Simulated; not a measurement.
Crystal: EuFe2As2.

```xyz
5
Lattice="-1.9531 1.9531 6.0624 1.9531 -1.9531 6.0624 1.9531 1.9531 -6.0624" Properties=species:S:1:pos:R:3 pbc="T T T"
Eu    0.0000    0.0000    0.0000
As    0.0000    0.0000    7.7295
As    0.0000    0.0000    4.3952
Fe    0.0000    1.9531    3.0312
Fe    1.9531    0.0000    3.0312
```

| Item | Value |
| --- | --- |
| Program | unnamed code |
| Task | relaxation of cell and atoms |
| Functional | RPBE |
| Potentials or basis | built-in PAW |
| Cutoff | 420 eV (not typed: the program's choice for these potentials) |
| k mesh | 10 × 10 × 10 |
| Occupations | fermi-dirac, width 0.05 eV |
| Spin | collinear spin, ferromagnetic start |
| Starting moments | [7.0, 0.0, 0.0, 3.0, 3.0] μB |

At the start: volume 18.50 Å³/atom.

Problem. Where does the relaxation end?

Solution. It ends after 7 steps and the volume is 18.75 Å³/atom (+1.4 %); space group I4/mmm (No. 139, to 0.05 Å); moment 11.94 μB per cell.

Step by step:
```csv
step,energy change (eV),largest force (eV/Å),volume (Å³)
1,0.0000,0.7759,92.50
2,-0.0642,0.4818,91.33
3,-0.0899,0.3042,94.22
4,-0.1043,0.0048,93.81
5,-0.1052,0.0135,93.70
6,-0.1056,0.0018,93.77
7,-0.1061,0.0017,93.77
```

Final structure:
```
CELL_PARAMETERS angstrom
-1.95265 1.95265 6.14810
1.95265 -1.95265 6.14810
1.95265 1.95265 -6.14810
ATOMIC_POSITIONS crystal
Eu 0.00000 0.00000 0.00000
As 0.62876 0.62876 0.00000
As 0.37124 0.37124 0.00000
Fe 0.75000 0.25000 0.50000
Fe 0.25000 0.75000 0.50000
```

Caveat: the plane-wave basis is chosen anew once the cell has moved, so the energies of steps on either side of that aren't comparable; without U or exact exchange the f levels are misplaced, which can close gaps and shift moments and volumes; only a ferromagnetic start was run, and an antiferromagnetic order may lie lower in energy; the PAW data sets come from PBE, with cores solved anew for the run's functional, which leaves a small shift of forces and pressure.

The RPBE cell relaxation behind this (5 atoms in its input) needed 4.4 min of wall time on 2 threads of Intel Xeon Platinum 8375C (Ice Lake), with a peak memory of 1.4 GiB. The command was `dft run input.yaml --threads 2 --pin off --max-ram 5632MiB --backend cpu --events-out ev --progress --plain --runs-dir out`. The host was shared with other jobs. The program was a development build.
